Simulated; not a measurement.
Crystal: MgSe.

```
Se Mg
1.0
     0.00000    2.96893    2.96893
     2.96893    0.00000    2.96893
     2.96893    2.96893    0.00000
Se Mg
1 1
Direct
  0.75000 0.75000 0.75000
  0.00000 0.00000 0.00000
```

The cell comes from a database or a generator and needn't be the stable form of this composition.

Base run:

```yaml
Program: an electronic-structure code
Functional: LDA
Potentials_or_basis: all-electron LAPW, scalar-relativistic
Cutoff: 226 eV (chosen from the basis error)
Basis_error_allowed: 0.001 eV/atom
k_mesh: 8 × 8 × 8
Occupations: fermi-dirac, width 0.05 eV
Spin: no spin polarisation
```

Its results: band gap on the k mesh 2.40 eV, direct; pressure -1.6 GPa.

**Question.** The run is repeated on the same cell with these changes: functional from LDA to PBEsol. What comes out?

**Answer.** Band gap on the k mesh 2.52 eV, direct; pressure 0.0 GPa.

PBEsol binds less tightly than LDA, so the same cell stands under more pressure.

Wall time of the runs with 2 atoms in the input: PBEsol band structure, 14 s; LDA band structure, 15 s. They ran on one thread of Intel Xeon at 2.7 GHz. Each time covers all that its run computed. The hosts were shared, and the program was a development build.
